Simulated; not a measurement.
## Mn$_{3}$Ge, settings compared

Run with:

```bash
dft run input.yaml --threads 1 --pin off --max-ram 2560MiB --backend cpu --events-out ev --progress --plain --runs-dir out
```

Input:

```yaml
crystal:
  lattice:
    - [3.784862, 0.0, 0.0]
    - [0.0, 3.784862, 0.0]
    - [0.0, 0.0, 3.784862]
  atoms:
    - { symbol: Ge, position: [0.0, 0.0, 0.0] }
    - { symbol: Mn, position: [0.0, 0.5, 0.5] }
    - { symbol: Mn, position: [0.5, 0.0, 0.5] }
    - { symbol: Mn, position: [0.5, 0.5, 0.0] }
  symmetry: { tolerance: 0.0003 }
kpoints:
  mp_grid: { grid: [5, 5, 5], shift: [0, 0, 0] }
magnetization:
  spin_polarized: false
scf:
  occupations: { method: gaussian, width: 0.0195 }
hamiltonian:
  pseudopotentials: { kind: paw }
  xc: pbe
basis:
  ecutwfc: 420
output:
  forces: true
  stress: true
  eigenvalues: true
  write_density: true
  write_potential: true
  elf: true
  volumetric_format: npy
```

Origin of the cell: a database entry, scaled a little.

Output of this run (shortened):

```
Pseudopotentials: kind: paw
Pseudopotential: Ge, paw, valence charge 14, recommended cutoff 420 eV (normal), Ge.paw
Pseudopotential: Mn, paw, valence charge 15, recommended cutoff 420 eV (normal), Mn.paw
Functional definition: PBE
  exchange = pbe_x(kappa = kappa, mu = beta*pi^2/3)
  correlation = pbe_c(beta = beta)
Crystal: 4 atoms, lattice volume = 54.219 Å³
Basis set: ecut = 420 eV, 1045 PW (Γ), exchange–correlation on 54×54×54 points (8 copies of the dense FFT grid, shifted against one another)
Bands: 36, of which v1, the nominal top of the filled ones, is band 30 counted from 1 (29 counted from 0)
Symmetry: 48 space group operations
Space group: Pm-3m (ITA 221), of the structure as read, at distance tolerance 1.1e-3 Å
k-points: 10 of 125
[… 4 lines left out …]
Initial density: superposition of atomic densities (neutral atoms: chi_scale 0, normalization atom), corrected by the library's trained network
Functional: x = pbe(κ = 0.804, μ = 0.219515), c = pbe(β = 0.066725)
SCF iter   1: F=—  HF=-15990.035232 eV  Δρ=1.03e-2  dr2=1.60e-2
SCF iter   2: F=—  HF=-15990.032198 eV  Δρ=2.96e-3  dr2=1.31e-3  defer=16
SCF iter   3: F=—  HF=-15990.032138 eV  Δρ=1.38e-3  dr2=3.78e-4  defer=16
SCF iter   4: F=—  HF=-15990.032118 eV  Δρ=1.85e-4  dr2=1.26e-5  defer=16
SCF iter   5: F=—  HF=-15990.032122 eV  Δρ=6.86e-5  dr2=1.67e-6  defer=16
SCF iter   6: F=-15990.032121 eV  HF=-15990.032121 eV  Δρ=1.50e-5  dr2=7.04e-8
SCF 1 converged in 6 iterations: F = -15990.032121 eV  dr2 = 7.04e-8
SCF converged after 6 iterations
Free energy (F): -15990.032121 eV
Harris-Foulkes:  -15990.032121 eV  (|F-HF|=5.09e-9)
Internal energy: -15990.031102 eV  (E = F + TS)
E sigma→0 (E₀):  -15990.031612 eV
Entropy (-TS):   -0.001019 eV (-0.255 meV/atom)
Fermi energy:    15.834160 eV
--- Per-component energies (eV) ---
  E_band       = -712.881105
  E_kinetic    = 1026.293580
  E_local      = -7287.041039  (includes V_loc(G=0)·N_el)
  E_nonlocal   = 1139.871808
  E_hartree    = 3058.776883
  E_xc         = -415.940609
  E_vxc        = -500.497154  (∫ρ·V_xc dr)
  E_paw        = -5918.770104  (= ΣΔE_a)
  E_vpaw       = -1209.080232  (= ΣTr[D̂ρ^β])
  E_aug_tail   = 0.000275  (compensation charges beyond the density's cutoff)
  E_ewald      = -7593.221895
  E_smearing   = -0.001019  (= −TS)
  Σ components = -15990.032121   (vs F -15990.032121, Δ=0.00e0)
--- Forces (eV/Å), atoms counted from 1 ---
  atom   1  Ge     0.000000    -0.000000     0.000000
  atom   2  Mn     0.000000     0.000000     0.000000
  atom   3  Mn    -0.000000    -0.000000     0.000000
  atom   4  Mn     0.000000     0.000000     0.000000
  max |Σ_I F_I| component: 0.0 eV/Å
--- Stress (GPa, compression-positive) ---
      -25.607412       0.000000       0.000000
       -0.000000     -25.607412       0.000000
       -0.000000       0.000000     -25.607412
  P = ⅓ Tr σ = -25.6074 GPa (-256.074 kbar)
```

The same input was run again with these changes:

1. `kpoints.mp_grid.grid` [5, 5, 5] → [6, 6, 6]; `hamiltonian.hubbard` default → { sites: [{ species: Mn, l: d, u_eff: 4.0 }], double_counting: fll }; `scf.initial_density.chi_scale` default → 0.3
2. `scf.n_extra_bands` default → 1
3. `scf.lower_state_search` default → standard
4. `basis.ecutrho_ratio` default → 0; `scf.max_iter` default → 100

```
 run            end  SCF iterations  P (GPa)  max force component (eV/Å)  gap on mesh (eV)  moment (μB)  ΔE(σ→0) (meV/atom)
base      converged               6   -25.61                       0.000              none            –                   0
   1      converged              14   -12.53                       0.000              none            –                   –
   2      converged               7   -25.61                       0.000                 –            –                0.00
   3      converged               6   -25.61                       0.000              none            –                0.00
   4  input refused               0        –                           –                 –            –                   –
```

Energies are compared only where functional, datasets, charge and starting cell are the same.

Caveats of the base run: no spin polarisation, so a magnetic state may lie lower; the k mesh is coarse if the cell is a metal.

The base run ran for 1.5 s of wall time on 1 CPU thread(s) of a shared host, from the program's own first density.
